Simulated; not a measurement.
The cell comes from COD entry 1010168, which wasn't checked; take it as a given geometry. It differs from other determinations.

An input for GaN and the output that it gave: DFT, PBE, all-electron LAPW, scalar-relativistic.

```yaml
crystal:
  lattice:
    - [3.1799996605, 0.0, 0.0]
    - [-1.5899998303, 2.75396049, 0.0]
    - [0.0, 0.0, 5.166]
  atoms:
    - { symbol: Ga, position: [0.3333333333, 0.6666666667, 0.0] }
    - { symbol: Ga, position: [0.6666666667, 0.3333333333, 0.5] }
    - { symbol: "N", position: [0.3333333333, 0.6666666667, 0.375] }
    - { symbol: "N", position: [0.6666666667, 0.3333333333, 0.875] }
kpoints:
  mp_grid: { grid: [10, 10, 5] }
  band_path:
    path:
      - [0.0, 0.0, 0.0]
      - [0.5, 0.0, 0.0]
      - [0.3333333333, 0.3333333333, 0.0]
      - [0.0, 0.0, 0.0]
      - [0.0, 0.0, 0.5]
      - [0.5, 0.0, 0.5]
      - [0.3333333333, 0.3333333333, 0.5]
      - [0.0, 0.0, 0.5]
      - [0.5, 0.0, 0.5]
    npoints: 8
scf:
  occupations: { method: fermi_dirac, width: 0.01 }
hamiltonian:
  xc: pbe
  pseudopotentials: { kind: all_electron, lapw: { basis_error: 0.001 } }
output:
  forces: true
  stress: true
  eigenvalues: true
  fatbands: true
  populations: true
  dos: { projected: true, de: 0.2, e_range: [-14, 8] }
```

Output:

```
Ga: projections on atomic orbitals take those of the free atom 1s2 2s2 2p6 3s2 3p6 3d10 4s2 4p1, of charge +0.00 (hamiltonian.pseudopotentials.projection_atoms)
N: projections on atomic orbitals take those of the free atom 1s2 2s2 2p3, of charge +0.00 (hamiltonian.pseudopotentials.projection_atoms)
LAPW: plane waves up to 10.602 Å⁻¹, error target 1.0e-3 eV per atom; small_component_spin mean_spin; N in spheres of 0.850 Å, 7 of its electrons in bands, Dirac shells []; Ga in spheres of 1.087 Å, 21 of its electrons in bands, Dirac shells []
Engine: dft
Pseudopotentials: kind: all_electron
Pseudopotential: Ga, LAPW, valence charge 21, Koelling and Harmon's equation, gaussian nucleus
Pseudopotential: N, LAPW, valence charge 7, Koelling and Harmon's equation, gaussian nucleus
Functional definition: PBE
  parameter kappa = 0.804
  parameter beta = 0.06672455060314922
  exchange = pbe_x(kappa = kappa, mu = beta*pi^2/3)
  correlation = pbe_c(beta = beta)
Crystal: 4 atoms, lattice volume = 45.242 Å³
Basis set: ecut = 428.2389461461985 eV, 941 PW (Γ), exchange–correlation at level 2
Bands: 34, of which v1, the nominal top of the filled ones, is band 28 counted from 1 (27 counted from 0)
Symmetry: 12 space group operations
Space group: P63mc (ITA 186), of the structure as read, at distance tolerance 3.6e-5 Å
k-points: 42 of 500 (time reversal used)
Non-local potential: Ga, projectors of the file, none
Non-local potential: N, projectors of the file, none
Initial density: superposition of atomic densities (chi_scale 0.1, normalization cell, long waves kept (reshape's long-wave potential 0.00 eV rms))
Initial wavefunctions: plane waves of lowest kinetic energy (no species holds an atomic orbital)
Functional: x = pbe(κ = 0.804, μ = 0.2195149727645171), c = pbe(β = 0.06672455060314922)
iter 1 solved again at ethr=1.90e-2 eV; its pass at ethr=1.00e-1 eV (dr2=1.07e1 eV) is discarded
SCF iter   1: F=—  HF=-108785.754597 eV  |F-HF|=—  |Δ(HF+E_count)|=         —  Δρ=1.38e-1  dr2=1.07e1  ethr=1.90e-2  ⟨swp⟩=2.0  Hψ=9329  notcnv=0
preconditioner: auto → Resta (q_TF=auto, 2.827 Å⁻¹)  ε∞=4.7  [insulator: Δε(μ)=3.377 eV  Ē_g=17.246 eV  σ=0.010 eV  W_gap=1.00  n_scr=22 (ndim 8)  ℏωp=33.1 eV  f_vac=0.000  D(μ)=0.00/eV (n_scr^D=0)  ε∞_Penn≈4.7]
iter 2 solved again at ethr=7.40e-4 eV; its pass at ethr=1.90e-2 eV (dr2=4.15e-1 eV) is discarded
SCF iter   2: F=—  HF=-108781.810296 eV  |F-HF|=—  |Δ(HF+E_count)|=    3.94e0  Δρ=3.18e-2  dr2=4.14e-1  ethr=7.40e-4  ⟨swp⟩=2.0  Hψ=7598  notcnv=0
SCF iter   3: F=—  HF=-108781.750349 eV  |F-HF|=—  |Δ(HF+E_count)|=         —  Δρ=2.49e-2  dr2=3.46e-1  ethr=7.40e-4  ⟨swp⟩=2.2  Hψ=4301  notcnv=0
the basis was enlarged: its passes take 449.8 KiB over the memory plan, 1 of 1 planned eigensolver slots
SCF iter   4: F=—  HF=-108781.808282 eV  |F-HF|=—  |Δ(HF+E_count)|=   5.79e-2  Δρ=9.96e-3  dr2=5.65e-2  ethr=6.18e-4  ⟨swp⟩=2.2  Hψ=4312  notcnv=0
SCF iter   5: F=—  HF=-108781.717917 eV  |F-HF|=—  |Δ(HF+E_count)|=   9.04e-2  Δρ=2.87e-3  dr2=3.81e-3  ethr=1.01e-4  ⟨swp⟩=2.3  Hψ=4387  notcnv=0
SCF iter   6: F=—  HF=-108781.717589 eV  |F-HF|=—  |Δ(HF+E_count)|=   3.28e-4  Δρ=7.58e-4  dr2=3.29e-4  ethr=6.80e-6  ⟨swp⟩=3.0  Hψ=4453  notcnv=0
SCF iter   7: F=—  HF=-108781.717953 eV  |F-HF|=—  |Δ(HF+E_count)|=   3.65e-4  Δρ=2.44e-4  dr2=3.25e-5  ethr=5.88e-7  ⟨swp⟩=3.0  Hψ=4482  notcnv=0
SCF iter   8: F=—  HF=-108781.717966 eV  |F-HF|=—  |Δ(HF+E_count)|=   1.29e-5  Δρ=3.12e-5  dr2=4.10e-7  ethr=5.80e-8  ⟨swp⟩=3.0  Hψ=4358  notcnv=0
SCF iter   9: F=-108781.717967 eV  HF=-108781.717967 eV  |F-HF|=1.23e-8  |Δ(HF+E_count)|=   3.78e-7  Δρ=6.94e-6  dr2=2.21e-8  ethr=7.32e-10  ⟨swp⟩=3.0  Hψ=4268  notcnv=0
SCF 1 converged in 9 iterations: F = -108781.717967 eV  dr2 = 2.21e-8
NSCF: frozen V_eff on 65 k-points
SCF converged after 9 iterations
Free energy (F): -108781.717967 eV
Harris-Foulkes:  -108781.717967 eV  (|F-HF|=1.23e-8)
Internal energy: -108781.717967 eV  (E = F + TS)
E sigma→0 (E₀):  -108781.717967 eV
Fermi energy:    12.617863 eV
--- Per-component energies (eV) ---
  E_band       = -2891.402775
  E_kinetic    = 110859.500800
  E_xc         = -4498.106322
  E_electrostatic = -215143.112445  (all electrons and nuclei)
  E_smearing   = -0.000000  (= −TS)
  E_closure    = 0.000000  (closes the sum)
  E_atoms      = -108757.374148  (free atoms, spherical and without spin; not in F)
  Σ components = -108781.717967   (vs F -108781.717967, Δ=0.00e0)
  Basis errors (estimates in eV, not in F): energy 4.4e-4 per atom: plane waves 4.0e-4 (2.4e-4 summed), levels above the bands 0.0e0, relativity 8.6e-8, radial functions 3.5e-5, core shells 2.8e-10; eigenvalues (radial functions only) 5.3e-6; not estimated: angular momenta, meshes, grids; target (lapw.basis_error) 1.0e-3; muffin-tin radii N 0.850 Å, Ga 1.087 Å
--- Forces (eV/Å), atoms counted from 1 ---
  atom   1  Ga    -0.00000000    -0.00000000    -0.13633694
  atom   2  Ga     0.00000000     0.00000000    -0.13633694
  atom   3  N     -0.00000000    -0.00000000     0.13632958
  atom   4  N      0.00000000     0.00000000     0.13632958
  max |Σ_I F_I| component: 1.47e-5 eV/Å
--- Stress (GPa, compression-positive) ---
        6.481211      -0.000000      -0.000000
       -0.000000       6.481211       0.000000
       -0.000000       0.000000       8.632450
  P = ⅓ Tr σ = 7.1983 GPa (71.983 kbar)
--- Band table (eV; the first three rows and the last of 42) ---
  k-point 0: bands = ["-363.4920", "-363.4920", "-130.4285", "-130.4284", "-81.1736", "-81.1735", "-81.1735", "-81.1732", "-81.1732", "-81.1720", "-4.4418", "-3.5070", "-1.8868", "-1.8653", "-1.8653", "-1.8016", "-1.8016", "-1.6111", "-1.6111", "-1.5091", "-1.5091", "-0.2438", "4.4829", "10.5619", "10.5619", "11.5632", "11.6233", "11.6233", "13.6055", "15.9362", "20.8839", "21.5550", "21.5550", "22.4802"]
  k-point 1: bands = ["-363.4920", "-363.4920", "-130.4285", "-130.4285", "-81.1735", "-81.1735", "-81.1735", "-81.1732", "-81.1732", "-81.1722", "-4.3244", "-3.5535", "-1.8631", "-1.8631", "-1.8533", "-1.8112", "-1.8112", "-1.5978", "-1.5978", "-1.5156", "-1.5156", "-0.6393", "5.2046", "10.4974", "10.6586", "10.6586", "11.5174", "11.5174", "14.4818", "16.0113", "20.6162", "21.6011", "21.6033", "21.6033"]
  k-point 2: bands = ["-363.4920", "-363.4920", "-130.4285", "-130.4285", "-81.1734", "-81.1734", "-81.1733", "-81.1733", "-81.1731", "-81.1726", "-4.0302", "-3.7252", "-1.8530", "-1.8530", "-1.8330", "-1.8330", "-1.6991", "-1.5670", "-1.5670", "-1.5358", "-1.5358", "-1.2919", "6.8194", "8.6999", "10.9164", "10.9164", "11.2445", "11.2445", "15.5925", "16.0682", "20.1797", "20.4326", "21.8437", "21.8437"]
  k-point 41: bands = ["-363.4920", "-363.4920", "-130.4284", "-130.4284", "-81.1744", "-81.1744", "-81.1741", "-81.1740", "-81.1726", "-81.1726", "-3.3587", "-3.3414", "-1.7733", "-1.7516", "-1.7378", "-1.6861", "-1.5998", "-1.5974", "-1.5606", "-1.5513", "0.0721", "0.1949", "5.4138", "5.5440", "7.2108", "7.9548", "9.8109", "10.1077", "17.9482", "17.9864", "18.9765", "19.4833", "20.6271", "20.8179"]
--- Löwdin populations: 4 sites ---
  site symbol       q [e]
     0     Ga     30.1893
     1     Ga     30.1893
     2      N      7.7794
     3      N      7.7794
  spilling = 0.000826 (of n_electrons = 76.000000)
```

Cost: the run behind this (4 atoms in its input) needed 48 s of wall time on one thread (processor not recorded). The program was a development build.
